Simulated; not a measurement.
**Property card for SrZrO$_{3}$**

These are results of an electronic-structure code, DFT PBE, scalar-relativistic, plane waves, PAW, not measurements.

Plane waves to 420 eV, a k mesh through Γ of 6×6×6 on the computed 10-atom cell and Gaussian smearing (0.02 eV); no spin polarisation.

The structure is relaxed at this level of theory with its symmetry kept, and needn't be the ground state of this composition.

```
Sr Zr O
1.0
    -2.90470    2.90470    4.19823
     2.90470   -2.90470    4.19823
     2.90470    2.90470   -4.19823
Sr Zr O
2 2 6
Direct
  0.75000 0.25000 0.50000
  0.25000 0.75000 0.50000
  0.00000 0.00000 0.00000
  0.50000 0.50000 0.00000
  0.19231 0.69231 0.88463
  0.69231 0.80769 0.50000
  0.30769 0.19231 0.50000
  0.80769 0.30769 0.11537
  0.25000 0.25000 0.00000
  0.75000 0.75000 0.00000
```

| Quantity | Value |
| --- | --- |
| Space group | I4/mcm (No. 140) |
| Volume per atom | 14.17 Å³ |
| Formation energy from the elements' standard states (uncorrected) | -3.278 eV/atom |
| Kohn–Sham band gap | 3.66 eV, indirect from (0.000, 0.000, 0.490) to Γ |
| Orbital (Löwdin) character of the top 1 eV of the valence band | O 2p 94 % |
| Orbital (Löwdin) character of the lowest 1 eV of the conduction band | Zr 4d 87 %, O 2p 8 %, unprojected 5 % |
| Electron masses at the edge by direction of the standard setting (m_e; one valley, along these axes only; no spin-orbit coupling) | x: 0.92, 0.82; y: 0.92, 0.82; z: 0.50, 0.50 |
| Hole masses at the edge by direction of the standard setting (m_e; one valley, along these axes only; no spin-orbit coupling) | x: 3.5; y: 3.5; z: 1.5 |
| Bader charge by site (e) | Sr (2 in the cell) 1.59, Zr (2 in the cell) 2.55, O (4 in the cell) -1.38, O (2 in the cell) -1.39 |

It was relaxed from a Materials Project cell. Kohn–Sham gaps at this level usually fall short of measured ones. Löwdin shares on free-atom orbitals overweight diffuse shells in the empty bands.

Wall-clock times with 10 atoms in the input, where recorded: PBE cell relaxation, 59 s; PBE single point, 1.7 min. They ran on one thread of Intel Xeon 6975P-C (Granite Rapids). Launch command: `dft run input.yaml --threads 1 --pin off --max-ram 2560MiB --backend cpu --events-out ev --progress --plain --runs-dir out`. Each time covers all that its run computed. The hosts were shared with other jobs. The program was a development build.
